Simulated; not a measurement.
Straining Sn₂Ir

Theory: DFT r2SCAN, scalar-relativistic, plane waves, PAW. Run with 500 eV cutoff, 8×8×6 k-mesh, Gaussian smearing of 0.10 eV, no spin polarisation.

The relaxed crystal:

```xyz
6
Lattice="3.1824 3.1824 0.0000 -3.1824 3.1824 0.0000 0.0000 0.0000 6.3649" Properties=species:S:1:pos:R:3 pbc="T T T"
Sn   -1.5912    1.5912    4.7736
Sn    1.5912    1.5912    4.7736
Sn    1.5912    1.5912    1.5912
Sn   -1.5912    1.5912    1.5912
Ir    0.0000    0.0000    0.0000
Ir    0.0000    3.1824    3.1824
```

Deformation: c alone is stretched, the rest of the cell is held and the atoms relax, all within the symmetry that the strain leaves. Energies are extrapolated to zero smearing.

Spin–orbit coupling is left out, which can shift energies with elements as heavy as these.

```csv
strain (%),ΔE (meV/atom),a (Å),b (Å),c (Å)
-4.5,26.8,4.501,4.501,6.078
-3.0,11.6,4.501,4.501,6.174
-1.5,2.8,4.501,4.501,6.269
+0.0,0.0,4.501,4.501,6.365
+1.5,2.7,4.501,4.501,6.460
+3.0,10.2,4.501,4.501,6.556
+4.5,21.8,4.501,4.501,6.651
```

(1) What stiffness (1/V) d²E/dε² at zero strain does a cubic fit over all points give?

Answers

(1) A cubic fit gives (1/V) d²E/dε² = 179 GPa at zero strain (the elastic constant along c at held a and b).

Run times: 7 of the runs behind this (r2SCAN single point; inputs of 6 atoms) took 51 to 55 s of wall time each (median 53 s), on one thread of Arm Neoverse V1. Launch command: `dft run input.yaml --threads 1 --pin off --max-ram 2560MiB --backend cpu --events-out ev --progress --plain --runs-dir out`. The hosts were shared with other jobs. The program was a development build.
